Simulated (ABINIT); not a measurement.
# TiPd (Pm-3m) in ABINIT: reference runs

How does TiPd come out in PBE? The cell is run as given and disturbed.

Program: ABINIT 10.8.3 (patched build). These are calculated values, not measurements. Logs are shortened: lines on timing, memory, paths and dates and some standing lists are left out, and cuts for length are marked. The log counts tension as positive stress, the text compression.

### 1 The crystal as given

The structure is cubic, space group Pm-3m (No. 221). The conventional cell has a = 3.180 Å, b = 3.180 Å, c = 3.180 Å, α = 90.00°, β = 90.00°, γ = 90.00°. Pd (site symmetry m-3m) has 8 Ti at 2.75 Å as nearest neighbours. Around Ti (site symmetry m-3m) lie 8 Pd at 2.75 Å.

### 2 Single point, PBE

Contents of run.abi:

```
# Pseudopotentials
pp_dirpath "./"
pseudos "Pd.GGA_PBE-JTH.xml, Ti.GGA_PBE-JTH.xml"

# Structure
structure "poscar:POSCAR"
natom 2

# Plane-wave basis
ecut 22.0
pawecutdg 44.0

# k points
kptopt 1
ngkpt 8 8 8
nshiftk 1
shiftk 0.0 0.0 0.0

# Exchange and correlation
ixc 11

# Bands and occupations
nband 19
occopt 3
tsmear 0.05 eV

# SCF cycle
nstep 100
tolvrs 1.0e-9

# Output
iomode 3
prtwf 0
prtden 0
prteig 0
prtebands 0
enunit 2
```

Contents of POSCAR:

```
TiPd
1.0
    3.1800000000      0.0000000000      0.0000000000
    0.0000000000      3.1800000000      0.0000000000
    0.0000000000      0.0000000000      3.1800000000
Pd Ti
1 1
Direct
    0.0000000000      0.0000000000      0.0000000000  Pd
    0.5000000000      0.5000000000      0.5000000000  Ti
```

Potentials or basis: JTH PAW PBE v2.0.

Run with:

```
> abinit run.abi > log 2>&1
```

run.abo:

```text
.Version 10.8.3 of ABINIT
 Symmetries : space group Pm -3 m (#221); Bravais cP (primitive cubic)
================================================================================
 Values of the parameters that define the memory need of the present run
     intxc =       0    ionmov =       0      iscf =      17    lmnmax =      18
     lnmax =       6     mgfft =      27  mpssoang =       3    mqgrid =    3001
     natom =       2  nloc_mem =       2    nspden =       1   nspinor =       1
    nsppol =       1      nsym =      48    n1xccc =       1    ntypat =       2
    occopt =       3   xclevel =       2
       mpw =        1081          nfft =       19683          nkpt =          35
 PAW method is used; the additional fine FFT grid is defined by:
   mgfftf=        36    nfftf =     46656
================================================================================
================================================================================

--------------------------------------------------------------------------------
------------- Echo of variables that govern the present computation ------------
--------------------------------------------------------------------------------
 -outvars: echo values of preprocessed input variables --------
            acell      1.0000000000E+00  1.0000000000E+00  1.0000000000E+00 Bohr
              amu      1.06420000E+02  4.78800000E+01
             ecut      2.20000000E+01 Hartree
           enunit           2
              ixc          11
         kptrlatt        8    0    0      0    8    0      0    0    8
          kptrlen      4.80746326E+01
            natom           2
            nband          19
            ngfft          27      27      27
          ngfftdg          36      36      36
             nkpt          35
            nstep         100
             nsym          48
           ntypat           2
           occopt           3
        pawecutdg      4.40000000E+01 Hartree
         pawxcdev           0
           prtden           0
        prtebands           0
           prteig           0
            prtwf           0
            rprim      6.0093290804E+00  0.0000000000E+00  0.0000000000E+00
                       0.0000000000E+00  6.0093290804E+00  0.0000000000E+00
                       0.0000000000E+00  0.0000000000E+00  6.0093290804E+00
          spgroup         221
           tolvrs      1.00000000E-09
           tsmear      1.83746611E-03 Hartree
            typat      1  2
           useylm           1
           xangst      0.0000000000E+00  0.0000000000E+00  0.0000000000E+00
                       1.5900000000E+00  1.5900000000E+00  1.5900000000E+00
            xcart      0.0000000000E+00  0.0000000000E+00  0.0000000000E+00
                       3.0046645402E+00  3.0046645402E+00  3.0046645402E+00
             xred      0.0000000000E+00  0.0000000000E+00  0.0000000000E+00
                       5.0000000000E-01  5.0000000000E-01  5.0000000000E-01
            znucl       46.00000   22.00000

================================================================================

 chkinp: Checking input parameters for consistency.

================================================================================
== DATASET  1 ==================================================================

--- !DatasetInfo
iteration_state: {dtset: 1, }
dimensions: {natom: 2, nkpt: 35, mband: 19, nsppol: 1, nspinor: 1, nspden: 1, mpw: 1081, }
cutoff_energies: {ecut:  22.0, pawecutdg:  44.0, }
electrons: {nelect:   3.00000000E+01, charge:   0.00000000E+00, occopt:   3.00000000E+00, tsmear:   1.83746611E-03, }
meta: {optdriver: 0, ionmov: 0, optcell: 0, iscf: 17, paral_kgb: 0, }
...

 Exchange-correlation functional for the present dataset will be:
  GGA: Perdew-Burke-Ernzerhof functional - ixc=11
  J.P.Perdew, K.Burke, M.Ernzerhof, PRL 77, 3865 (1996)

 Real(R)+Recip(G) space primitive vectors, cartesian coordinates (Bohr,Bohr^-1):
 R(1)=  6.0093291  0.0000000  0.0000000  G(1)=  0.1664079  0.0000000  0.0000000
 R(2)=  0.0000000  6.0093291  0.0000000  G(2)=  0.0000000  0.1664079  0.0000000
 R(3)=  0.0000000  0.0000000  6.0093291  G(3)=  0.0000000  0.0000000  0.1664079
 Unit cell volume ucvol=  2.1700911E+02 bohr^3
 Angles (23,13,12)=  9.00000000E+01  9.00000000E+01  9.00000000E+01 degrees

 Coarse grid specifications (used for wave-functions):

 getcut: wavevector=  0.0000  0.0000  0.0000  ngfft=  27  27  27
         ecut(hartree)=     22.000   => boxcut(ratio)=   2.04914

 Fine grid specifications (used for densities):

 getcut: wavevector=  0.0000  0.0000  0.0000  ngfft=  36  36  36
         ecut(hartree)=     44.000   => boxcut(ratio)=   2.00625

--- Pseudopotential description ------------------------------------------------
- pspini: atom type   1  psp file is ./Pd.GGA_PBE-JTH.xml
 Pseudopotential format is: paw10
 basis_size (lnmax)=  6 (lmn_size= 18), orbitals=   0   0   1   1   2   2
 Spheres core radius: rc_sph= 2.51164926
 Shapefunction is SIN type: shapef(r)=[sin(pi*r/rshp)/(pi*r/rshp)]**2
 Radius for shape functions =  2.51164926
 Compensation charge density is not taken into account in XC energy/potential

- pspini: atom type   2  psp file is ./Ti.GGA_PBE-JTH.xml
 Pseudopotential format is: paw10
 basis_size (lnmax)=  6 (lmn_size= 18), orbitals=   0   0   1   1   2   2
 Spheres core radius: rc_sph= 2.30802695
 Shapefunction is BESSEL type: shapef(r,l)=aa(1,l)*jl(q(1,l)*r)+aa(2,l)*jl(q(2,l)*r)
 Radius for shape functions =  2.01037111
 Compensation charge density is not taken into account in XC energy/potential

   2.13095397E+03                                ecore*ucvol(ha*bohr**3)
--------------------------------------------------------------------------------

================================================================================

--- !BeginCycle
iteration_state: {dtset: 1, }
solver: {iscf: 17, nstep: 100, nline: 4, wfoptalg: 10, }
tolerances: {tolvrs: 1.00E-09, }
...

     iter   Etot(hartree)      deltaE(h)  residm     nres2
 ETOT  1  -179.58234183903    -1.796E+02 5.912E+01 1.376E+02
 ETOT  2  -189.02864451007    -9.446E+00 1.034E+00 2.019E+02
 ETOT  3  -187.84867619823     1.180E+00 3.779E-01 6.892E+01
 ETOT  4  -187.57547840056     2.732E-01 1.671E-01 2.231E+01
 ETOT  5  -187.54276151578     3.272E-02 3.589E-01 1.175E+01
 ETOT  6  -187.50203145941     4.073E-02 2.750E-02 1.527E+00
 ETOT  7  -187.50702863150    -4.997E-03 2.773E-02 1.843E+00
 ETOT  8  -187.50283322515     4.195E-03 3.733E-02 1.900E-01
 ETOT  9  -187.50316860553    -3.354E-04 2.218E-03 1.269E-02
 ETOT 10  -187.50372527601    -5.567E-04 9.810E-04 4.533E-03
 ETOT 11  -187.50378607477    -6.080E-05 5.963E-04 5.774E-03
 ETOT 12  -187.50378501398     1.061E-06 5.598E-04 2.840E-03
 ETOT 13  -187.50378391026     1.104E-06 1.533E-04 5.800E-04
 ETOT 14  -187.50378649263    -2.582E-06 1.992E-04 3.562E-05
 ETOT 15  -187.50378804292    -1.550E-06 3.047E-04 4.184E-05
 ETOT 16  -187.50378825407    -2.111E-07 4.288E-04 1.725E-05
 ETOT 17  -187.50378827716    -2.309E-08 7.354E-04 1.504E-06
 ETOT 18  -187.50378830299    -2.583E-08 1.062E-03 9.637E-07
 ETOT 19  -187.50378830941    -6.418E-09 1.413E-03 8.428E-07
 ETOT 20  -187.50378830866     7.412E-10 1.668E-03 3.931E-08
 ETOT 21  -187.50378830941    -7.473E-10 1.820E-03 1.177E-08
 ETOT 22  -187.50378830952    -1.054E-10 1.507E-03 3.772E-09
 ETOT 23  -187.50378830954    -2.723E-11 1.227E-03 2.892E-09
 ETOT 24  -187.50378830955    -5.855E-12 7.957E-04 9.633E-11

 At SCF step   24       nres2   =  9.63E-11 < tolvrs=  1.00E-09 =>converged.

 Cartesian components of stress tensor (hartree/bohr^3)
  sigma(1 1)=  9.08952839E-06  sigma(3 2)=  0.00000000E+00
  sigma(2 2)=  9.08952839E-06  sigma(3 1)=  0.00000000E+00
  sigma(3 3)=  9.08952839E-06  sigma(2 1)=  0.00000000E+00

--- !ResultsGS
iteration_state: {dtset: 1, }
comment   : Summary of ground state results
lattice_vectors:
- [  6.0093291,   0.0000000,   0.0000000, ]
- [  0.0000000,   6.0093291,   0.0000000, ]
- [  0.0000000,   0.0000000,   6.0093291, ]
lattice_lengths: [   6.00933,    6.00933,    6.00933, ]
lattice_angles: [ 90.000,  90.000,  90.000, ] # degrees, (23, 13, 12)
lattice_volume:   2.1700911E+02
convergence: {deltae: -5.855E-12, res2:  9.633E-11, residm:  7.957E-04, diffor: null, }
etotal    :  -1.87503788E+02
entropy   :   0.00000000E+00
fermie    :   3.73294688E-01
cartesian_stress_tensor: # hartree/bohr^3
- [  9.08952839E-06,   0.00000000E+00,   0.00000000E+00, ]
- [  0.00000000E+00,   9.08952839E-06,   0.00000000E+00, ]
- [  0.00000000E+00,   0.00000000E+00,   9.08952839E-06, ]
pressure_GPa:  -2.6742E-01
xred      :
- [  0.0000E+00,   0.0000E+00,   0.0000E+00, Pd]
- [  5.0000E-01,   5.0000E-01,   5.0000E-01, Ti]
cartesian_forces: # hartree/bohr
- [ -0.00000000E+00,  -0.00000000E+00,  -0.00000000E+00, ]
- [ -0.00000000E+00,  -0.00000000E+00,  -0.00000000E+00, ]
force_length_stats: {min:   0.00000000E+00, max:   0.00000000E+00, mean:   0.00000000E+00, }
...

 Integrated electronic density in atomic spheres:
 ------------------------------------------------
 Atom  Sphere_radius  Integrated_density
    1        2.51165         16.98890640
    2        2.30803         10.06948321

================================================================================

 ----iterations are completed or convergence reached----

 Mean square residual over all n,k,spin=   13.537E-07; max=  79.570E-05
 reduced coordinates (array xred) for    2 atoms
       0.000000000000      0.000000000000      0.000000000000
       0.500000000000      0.500000000000      0.500000000000
 rms dE/dt=  0.0000E+00; max dE/dt=  0.0000E+00; dE/dt below (all hartree)
    1       0.000000000000      0.000000000000      0.000000000000
    2       0.000000000000      0.000000000000      0.000000000000

 cartesian coordinates (angstrom) at end:
    1      0.00000000000000     0.00000000000000     0.00000000000000
    2      1.59000000000000     1.59000000000000     1.59000000000000

 cartesian forces (hartree/bohr) at end:
    1     -0.00000000000000    -0.00000000000000    -0.00000000000000
    2     -0.00000000000000    -0.00000000000000    -0.00000000000000
 frms,max,avg= 0.0000000E+00 0.0000000E+00   0.000E+00  0.000E+00  0.000E+00 h/b

 cartesian forces (eV/Angstrom) at end:
    1     -0.00000000000000    -0.00000000000000    -0.00000000000000
    2     -0.00000000000000    -0.00000000000000    -0.00000000000000
 frms,max,avg= 0.0000000E+00 0.0000000E+00   0.000E+00  0.000E+00  0.000E+00 e/A
 length scales=  1.000000000000  1.000000000000  1.000000000000 bohr
              =  0.529177210544  0.529177210544  0.529177210544 angstroms
 Fermi (or HOMO) energy (hartree) =   0.37329   Average Vxc (hartree)=  -0.43145
 Eigenvalues (hartree) for nkpt=  35  k points:
 kpt#   1, nband= 19, wtk=  0.00195, kpt=  0.0000  0.0000  0.0000 (reduced coord)
  -2.75427   -1.74001   -1.49366   -1.49366   -1.49366   -0.86380   -0.86380   -0.86380
   0.10572    0.18701    0.18701    0.26373    0.26373    0.26373    0.39045    0.39045
   0.45129    0.45129    0.45129
      occupation numbers for kpt#   1
   2.00000    2.00000    2.00000    2.00000    2.00000    2.00000    2.00000    2.00000
   2.00000    2.00000    2.00000    2.00000    2.00000    2.00000    0.00018    0.00018
   0.00000    0.00000    0.00000
 prteigrs : prtvol=0 or 1, do not print more k-points.

 Fermi (or HOMO) energy (eV) =  10.15787   Average Vxc (eV)= -11.74037
 Eigenvalues (   eV  ) for nkpt=  35  k points:
 kpt#   1, nband= 19, wtk=  0.00195, kpt=  0.0000  0.0000  0.0000 (reduced coord)
 -74.94739  -47.34821  -40.64450  -40.64450  -40.64450  -23.50514  -23.50514  -23.50514
   2.87667    5.08893    5.08893    7.17657    7.17657    7.17657   10.62469   10.62469
  12.28025   12.28025   12.28025
 prteigrs : prtvol=0 or 1, do not print more k-points.

--- !EnergyTerms
iteration_state     : {dtset: 1, }
comment             : Components of total free energy in Hartree
kinetic             :  2.06263296372606E+01
hartree             :  2.81300736811007E+01
xc                  : -7.51876859748491E+00
Ewald energy        : -1.39307694507327E+02
psp_core            :  9.81965223648024E+00
local_psp           : -8.94212936674074E+01
PAW spherical_terms : -9.83099621127838E+00
internal            : -1.87502697428657E+02
'-kT*entropy'       : -1.08919113128499E-03
total_energy        : -1.87503786619788E+02
total_energy_eV     : -5.10223796029505E+03
...

--- !EnergyTermsDC
iteration_state     : {dtset: 1, }
comment             : '"Double-counting" decomposition of free energy'
band_energy         : -1.95875958501042E+01
Ewald energy        : -1.39307694507327E+02
psp_core            :  9.81965223648024E+00
xc_dc               : -2.71041746379188E+01
PAW spherical_terms : -1.13228863595486E+01
internal            : -1.87502699118419E+02
'-kT*entropy'       : -1.08919113128499E-03
total_energy_dc     : -1.87503788309550E+02
total_energy_dc_eV  : -5.10223800627582E+03
...

--- !EnergyTermsWithPAWCore
iteration_state     : {dtset: 1, }
comment             : 'Components of total free energy, including PAW core contributions'
Total energy        : -5.89987138507705E+03
Total energy DC     : -5.89987138676682E+03
Total energy (eV)   : -1.60543679060943E+05
Total energy DC (eV): -1.60543679106923E+05
...

 Cartesian components of stress tensor (hartree/bohr^3)
  sigma(1 1)=  9.08952839E-06  sigma(3 2)=  0.00000000E+00
  sigma(2 2)=  9.08952839E-06  sigma(3 1)=  0.00000000E+00
  sigma(3 3)=  9.08952839E-06  sigma(2 1)=  0.00000000E+00

-Cartesian components of stress tensor (GPa)         [Pressure= -2.6742E-01 GPa]
- sigma(1 1)=  2.67423158E-01  sigma(3 2)=  0.00000000E+00
- sigma(2 2)=  2.67423158E-01  sigma(3 1)=  0.00000000E+00
- sigma(3 3)=  2.67423158E-01  sigma(2 1)=  0.00000000E+00

== END DATASET(S) ==============================================================
================================================================================

 -outvars: echo values of variables after computation  --------
            acell      1.0000000000E+00  1.0000000000E+00  1.0000000000E+00 Bohr
           etotal     -1.8750378831E+02
            fcart     -0.0000000000E+00 -0.0000000000E+00 -0.0000000000E+00
                      -0.0000000000E+00 -0.0000000000E+00 -0.0000000000E+00
            rprim      6.0093290804E+00  0.0000000000E+00  0.0000000000E+00
                       0.0000000000E+00  6.0093290804E+00  0.0000000000E+00
                       0.0000000000E+00  0.0000000000E+00  6.0093290804E+00
           strten      9.0895283859E-06  9.0895283860E-06  9.0895283860E-06
                       0.0000000000E+00  0.0000000000E+00  0.0000000000E+00
           xangst      0.0000000000E+00  0.0000000000E+00  0.0000000000E+00
                       1.5900000000E+00  1.5900000000E+00  1.5900000000E+00
             xred      0.0000000000E+00  0.0000000000E+00  0.0000000000E+00
                       5.0000000000E-01  5.0000000000E-01  5.0000000000E-01
 Calculation completed.
```

Wall time 38 s (1 thread of Arm Neoverse V2, shared host); peak memory 0.12 GiB.

Results:

- Free energy: -5102.2380 eV
- Pressure: -0.3 GPa
- Band gap on the k mesh: none (metal or under the smearing width)
- Valence electrons inside the program's atomic spheres: Pd 16.99; Ti 10.07

Levels at points of the mesh, in eV from the Fermi level:
```csv
k point,band 13,band 14,band 15,band 16,band 17,band 18
"(0.00, 0.00, 0.00)",-2.98,-2.98,0.47,0.47,2.12,2.12
"(0.50, 0.00, 0.00)",-3.28,-2.60,-0.82,-0.54,0.39,0.39
"(0.50, 0.50, 0.00)",-1.91,-0.70,0.54,0.54,0.89,2.15
"(0.50, 0.50, 0.50)",-1.86,-1.63,-1.63,-1.63,2.33,2.33
```

(Continued in part 2 of 2.)
